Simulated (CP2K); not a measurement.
## HgS under changes of volume

One of the cells (23.549 Å³/atom); the others are scaled copies at fixed shape and fractional positions:

```
Hg S
1.0
     4.14500    0.00000    0.00000
    -2.07250    3.58968    0.00000
     0.00000    0.00000    9.49600
Hg S
3 3
Direct
  0.28020 0.28020 0.00000
  0.00000 0.71980 0.33333
  0.71980 0.00000 0.66667
  0.51110 0.51110 0.50000
  0.00000 0.48890 0.83333
  0.48890 0.00000 0.16667
```

Measurements of this composition are mostly on another form, of space group No. 152.

| Item | Value |
| --- | --- |
| Program | CP2K 2026.2 |
| Functional | PBEsol |
| Potentials or basis | POTENTIAL_UZH Hg GTH-PBE-q12, S GTH-PBE-q6; TZVP-MOLOPT-PBE-GTH basis |
| Density cutoff | 6123 eV |
| k mesh | 8 × 8 × 3 |
| Occupations | fermi-dirac, width 0.05 eV |
| Spin | no spin polarisation |

```tsv
volume (Å³/atom)	energy over the lowest point (meV/atom)	pressure (GPa)	gap on the mesh (eV)	largest force (eV/Å)
22.136	?	?	?	?
22.607	26.89	5.5	1.42	0.903
23.078	13.33	3.7	1.36	0.686
23.549	4.67	2.2	1.30	0.485
24.020	0.39	0.8	1.25	0.300
24.491	0.00	-0.5	1.20	0.129
24.962	3.08	-1.6	1.15	0.029
```

Task: What does the run at 22.136 Å³/atom give?

Result: Energy over the lowest point 45.96 meV/atom; pressure 7.5 GPa; gap on the mesh 1.48 eV; largest force 1.139 eV/Å.

Worked out: A Birch-Murnaghan fit of order 3 (a polynomial in V^(-2/3)) to the other rows has its minimum at 24.30 Å³/atom with B0 = V·E''(V) = 64 GPa and B' = 4.9 at fixed shape and positions, which overstates the stiffness. It gives 45.97 meV/atom at 22.136 Å³/atom, against the run's 45.96, and -dE/dV = 7.5 GPa, against 7.5. A straight line through the other rows of the gap, of slope -2.71 eV per unit of ln V, extrapolates to 1.47 eV, against the run's 1.48.

Energies are extrapolated to zero smearing.

Caveats: the potentials were made for another functional, which shifts forces and pressure; spin-orbit coupling is left out, which moves the levels of the heavy elements; an odd mesh through Γ misses points on the zone boundary, where band edges often lie; the basis of atomic orbitals isn't converged, which shifts pressures, moduli and gaps.

Time and hardware: 7 timed runs behind this (PBEsol single point; inputs of 6 atoms) took 30 to 59 s of wall time each (median 49 s), on 4 MPI ranks of Intel Xeon Platinum 8375C (Ice Lake). Launch command: `OMP_NUM_THREADS=1 mpirun -n 4 cp2k.psmp -i hgs_eos.inp -o hgs_eos.out`. The hosts were shared with other jobs, which can slow a run.
